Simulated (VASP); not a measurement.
Ge2Mo: single point with PBE

Crystal: Ge2Mo.

```
Ge Mo
1.0
    -1.66761    1.66761    4.15346
     1.66761   -1.66761    4.15346
     1.66761    1.66761   -4.15346
Ge Mo
2 1
Direct
  0.66183 0.66183 0.00000
  0.33817 0.33817 0.00000
  0.00000 0.00000 0.00000
```

The cell comes from a database or a generator and needn't be the stable form of this composition.

The cell isn't the ideal one: cell and atoms relaxed tightly for response.

* Program: VASP 6.6.1
* Task: single point
* Functional: PBE
* Potentials or basis: VASP PAW PBE potentials, release 64 (Ge_d, Mo_sv)
* Cutoff: 520 eV
* k mesh: 18 × 18 × 18
* Occupations: fermi-dirac, width 0.15 eV
* Spin: no spin polarisation

```yaml
Pressure: 0.2 GPa
Largest_force: 0.005 eV/Å
Band_gap_on_the_k_mesh: none (metal or under the smearing width)
```

Forces in eV/Å, atoms in the order of the input:
```
Ge   0.000  0.000  0.005
Ge   0.000  0.000 -0.005
Mo   0.000  0.000  0.000
```

Levels at points of the mesh, in eV from the Fermi level:
```tsv
k point	band 17	band 18	band 19	band 20	band 21	band 22	band 23	band 24	band 25	band 26
(0.00, 0.00, 0.00)	-4.76	-2.52	-2.22	-2.22	0.41	2.73	3.42	3.63	3.63	4.74
(0.50, 0.00, 0.00)	-4.65	-4.26	-2.17	-2.10	-0.12	1.78	2.62	3.53	3.65	6.09
(0.50, 0.50, 0.00)	-5.83	-5.10	-3.85	-2.64	-1.02	1.84	1.95	2.96	3.15	4.40
(0.50, 0.50, 0.50)	-2.73	-1.46	-0.51	-0.51	-0.30	-0.30	0.44	2.78	4.10	7.24
```

Run time: 9.9 min on 1 thread of Intel(R) Xeon(R) Platinum 8488C (Sapphire Rapids) (shared host), peak memory 0.64 GiB.
